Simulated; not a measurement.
**TaSeS: compression at zero temperature**

One table from this session's results is given with a row withheld; the runs are named, their logs left out.

Program: an electronic-structure code. Level of theory: DFT PBEsol, scalar-relativistic, plane waves, PAW. These are calculated values, not measurements.

1 further run of the same task is left out (set aside as unsound or not needed).

## The structure to begin with

The structure is trigonal, space group P3m1 (No. 156). Conventional cell: a = 3.375 Å, b = 3.375 Å, c = 6.097 Å, α = 90.00°, β = 90.00°, γ = 120.00°. Ta (site symmetry 3m) is surrounded by 3 S at 2.46 Å and 3 Se at 2.58 Å. Se (site symmetry 3m) is surrounded by 3 Ta at 2.58 Å. S (site symmetry 3m) is surrounded by 3 Ta at 2.46 Å.

Coordinates:

```
CELL_PARAMETERS angstrom
3.37503 0.00000 0.00000
-1.68751 2.92286 0.00000
0.00000 0.00000 6.09740
ATOMIC_POSITIONS crystal
Ta 0.00000 0.00000 0.01067
Se 0.66667 0.33333 0.73250
S 0.33333 0.66667 0.25684
```

It goes back to an entry of the Materials Project, which need not be the stable form.

This cell was relaxed beforehand with the same method: volume 20.05 Å³/atom, gap on the mesh none (metal).

Set-up of the first run:

Contents of input.yaml:

```yaml
crystal:
  lattice:
    - [3.3859654707, 0.0, 0.0]
    - [-1.6929827354, 2.932332114, 0.0]
    - [0.0, 0.0, 6.1171657565]
  atoms:
    - { symbol: Ta, position: [0.0, 0.0, 0.0106670896] }
    - { symbol: Se, position: [0.6666666667, 0.3333333333, 0.7324976588] }
    - { symbol: S, position: [0.3333333333, 0.6666666667, 0.2568352516] }
basis:
  ecutwfc: 420
kpoints:
  mp_grid: { grid: [15, 15, 8] }
hamiltonian:
  xc: pbesol
scf:
  occupations: { method: gaussian, width: 0.1 }
output:
  forces: true
  stress: true
  eigenvalues: true
relax:
  adjacent_minimum: "off"
  f_tol: 0.008
  max_steps: 50
  cell: { stress_tol: 0.08, p_target: -1.0 }
```

Steps of the session up to this table: -1 GPa; Relaxing at 1 GPa; Relaxing at 4 GPa; 12 GPa.

One of the session's tables, all rows but one given; the rest of the session is left out.

| P (GPa) | V (Å³/atom) | a (Å) | b (Å) | c (Å) | ΔH (eV/atom) |
| --- | --- | --- | --- | --- | --- |
| -1 | 21.27 | 3.392 | 3.392 | 6.406 | -0.128 |
| 0 | 20.05 | 3.375 | 3.375 | 6.097 | 0.000 |
| 1 | 19.47 | 3.361 | 3.361 | 5.971 | 0.123 |
| 4 | ? | ? | ? | ? | ? |
| 12 | 16.93 | 3.254 | 3.254 | 5.538 | 1.356 |

Q: Estimate the row for P (GPa) = 4 from the others.

Worked estimate for «V (Å³/atom)». A straight line through the neighbours (1, 19.47) and (12, 16.93) gives 19.47 + (16.93 − 19.47) × (4 − 1) / (12 − 1) = 18.78; a parabola fitted to 3 rows on both sides gives 18.08.

As computed: V (Å³/atom): 18.43; a (Å): 3.326; b (Å): 3.326; c (Å): 5.771; ΔH (eV/atom): 0.477. In «V (Å³/atom)» the line misses by +0.35 and the parabola by -0.35.

ΔH is E + PV over the energy at zero pressure; a, b and c are the vectors of the computed cell. 

Limits of these values: The runs treat Ta without spin-orbit coupling. Spin polarisation is off in the runs that give these values; a magnetic solution could lie lower. Layers here are held mostly by dispersion, which this level lacks, so their spacing and the stiffness across them are unreliable there.

Run times: 5 timed runs behind this (inputs of 3 atoms) took 1.7 to 5.1 min of wall time each (median 2.1 min), on one thread of Intel Xeon at 2.5 GHz (Skylake/Cascade Lake), where recorded. Of these: PBEsol cell relaxation, 5.1 min. Launch command of the longest: `dft run input.yaml --threads 1 --pin off --max-ram 2560MiB --backend cpu --events-out ev --progress --plain --runs-dir out`. Some hosts were shared with other jobs. The program was a development build.
